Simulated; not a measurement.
**MnPt: competing structures**

Method: DFT PBE, scalar-relativistic, plane waves, PAW. All cells share a 420 eV cutoff and Γ-centred k meshes spaced at most about 0.3 Å⁻¹ (about 0.25 or finer for metals, 2π included). Spin is collinear in cells that carry moments; the others ran without spin or lost their moments.

The zero of energy is the elements' standard structures at the same level; no fitted shifts are applied.

All energies are static (0 K, no zero-point motion). Only the structures computed here compete, so a lower one can exist. For metals, differences of a few meV/atom aren't resolved. Spin–orbit coupling, which can matter for Pt, is left out. Another magnetic order may lie lower.

Invented guesses and database cells were relaxed alike, and ends that match in structure, energy and magnetic state were merged. ΔE counts from the first row. Coordination counts all near atoms (those within 1.25 times the shortest distance at each site; a plus sign parts nearer from farther groups). The ends were matched against large subsets of the Crystallography Open Database and the Materials Project, so a missing match doesn't prove that a structure is unreported.

```
#                                 reached from                                       type and space group  atoms  Å³/atom    coordination  ΔE (meV/atom)  gap on mesh (eV)           moments      in databases                                                checks
1                   a cell as deposited in COD  tetragonally distorted caesium chloride, P4/mmm (No. 123)      2     15.1    Mn 12, Pt 12              0              0.00  parallel, 3.9 μB               COD  no imaginary mode at Γ (other wave vectors untested)
2  AuCd (B19) type (Pmma), changed on relaxing  tetragonally distorted caesium chloride, P4/mmm (No. 123)      2     15.2    Mn 14, Pt 14             19              0.00  parallel, 3.9 μB  loose match only                                                     -
3                            MgRh type (Pm-3m)                          caesium chloride, Pm-3m (No. 221)      2     15.2  Mn 8+6, Pt 8+6             27              0.00  parallel, 3.9 μB  loose match only  no imaginary mode at Γ (other wave vectors untested)
4                       a known structure type                                CuPt (L1_1), R-3m (No. 166)      2     15.2    Mn 12, Pt 12            197              0.00  parallel, 3.7 μB                 -                                                     -
5                             SrO type (Fm-3m)                                 rock salt, Fm-3m (No. 225)      2     17.1      Mn 6, Pt 6            503              0.00  parallel, 3.7 μB          no match                                                     -
6                                  random cell                                           P4/mmm (No. 123)      6     20.5      Mn 4, Pt 4           1023              0.00   opposed, 3.9 μB          no match                                                     -
7                            MnSe type (F-43m)                               zinc blende, F-43m (No. 216)      2     23.6      Mn 4, Pt 4           1057              0.00  parallel, 3.8 μB          no match                                                     -
8                                  random cell                               zinc blende, F-43m (No. 216)      2     19.1      Mn 4, Pt 4           1230              0.00              none          no match                                                     -
9                           CdTe type (P6_3mc)                                 wurtzite, P6_3mc (No. 186)      4     19.2      Mn 4, Pt 4           1245              0.00              none          no match                                                     -
```

The lowest: Space group P4/mmm (No. 123), tetragonal, a = 2.937 Å, c = 3.509 Å. Mn has 8 Pt at 2.72 Å and 4 Mn at 2.94 Å; around Pt lie 8 Mn at 2.72 Å and 4 Pt at 2.94 Å. Its energy over the elements is −0.31 eV/atom. It is a structure that the Crystallography Open Database (COD) lists.

```
Mn Pt
1.0
     2.93673    0.00000    0.00000
     0.00000    2.93673    0.00000
     0.00000    0.00000    3.50884
Mn Pt
1 1
Direct
  0.00000 0.00000 0.00000
  0.50000 0.50000 0.50000
```

The second: Space group P4/mmm (No. 123), tetragonal, a = 3.207 Å, c = 2.957 Å. Mn has 8 Pt at 2.71 Å, 2 Mn at 2.96 Å and 4 Mn at 3.21 Å; Pt is surrounded by 8 Mn at 2.71 Å, 2 Pt at 2.96 Å and 4 Pt at 3.21 Å. Counting all near atoms, the first has Mn 12, Pt 12 and the second has Mn 14, Pt 14. Shaken at random and relaxed again, row 1 came back. Cells without such a test can be saddle points. Some structure types and database cells were kept out of the candidates from the start, so a known form may be missing.
